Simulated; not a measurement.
**Field gradients against strain in CsH**

```xyz
2
Lattice="0.0000 3.1880 3.1880 3.1880 0.0000 3.1880 3.1880 3.1880 0.0000" Properties=species:S:1:pos:R:3 pbc="T T T"
Cs    0.0000    0.0000    0.0000
H     3.1880    3.1880    3.1880
```

Atom numbers follow the list: Cs1, H2.

Conventional cell: a = 6.376 Å, b = 6.376 Å, c = 6.376 Å, α = 90.00°, β = 90.00°, γ = 90.00°. Around Cs (atom 1) lie 6 H at 3.19 Å. H (atom 2) is surrounded by 6 Cs at 3.19 Å.

The cell is COD entry 9008622, as deposited and not checked against the literature; nothing was relaxed.

Level of theory: DFT, PBEsol, all-electron PAW with datasets made for the crystal, scalar-relativistic.

Settings: a Γ-centred 8×8×8 k mesh, Fermi–Dirac smearing of 0.03 eV, cutoff 180 eV (chosen by the program for this cell), no spin polarisation.

The strain is applied along the Cartesian axes of the cell as listed (the other components stay zero). Fractional coordinates are held (clamped ions).

The columns are Cartesian components of the electric field gradient at the nuclei, in 10²¹ V/m².

No spin–orbit coupling: at heavy atoms the gradients can be off by tens of per cent for that reason.

Only quantities that a quadratic follows smoothly over the whole series are listed; rougher ones are left out.

| εzz | Vzz at Cs1 |
| --- | --- |
| -0.0200 | -1.45 |
| 0.0000 | 0.00 |
| 0.0100 | 0.67 |
| 0.0200 | 1.31 |

Question: Fit the series and give the gradient–strain slopes.

Answer: Least-squares fits y = p0 + p1 x + p2 x² to the rows give Vzz at Cs1: p1 = 69, p2 = -170. The slopes p1 are in 10²¹ V/m² per unit strain, for clamped ions.

Question: One run, at εzz = -0.0100, is withheld. Predict its row.

Answer: The fits give -0.71; the run gave -0.71.

Time and hardware: 5 timed runs behind this (inputs of 2 atoms) needed 3.8 to 6 s of wall time each (median 3.9 s), on one thread of Arm Neoverse V2 or Intel Xeon 6975P-C (Granite Rapids). Launch command: `dft run input.yaml --threads 1 --pin off --max-ram 3072MiB --backend cpu --events-out ev --progress --plain --runs-dir out`. The hosts were shared, so the times are rough. The program was a development build.
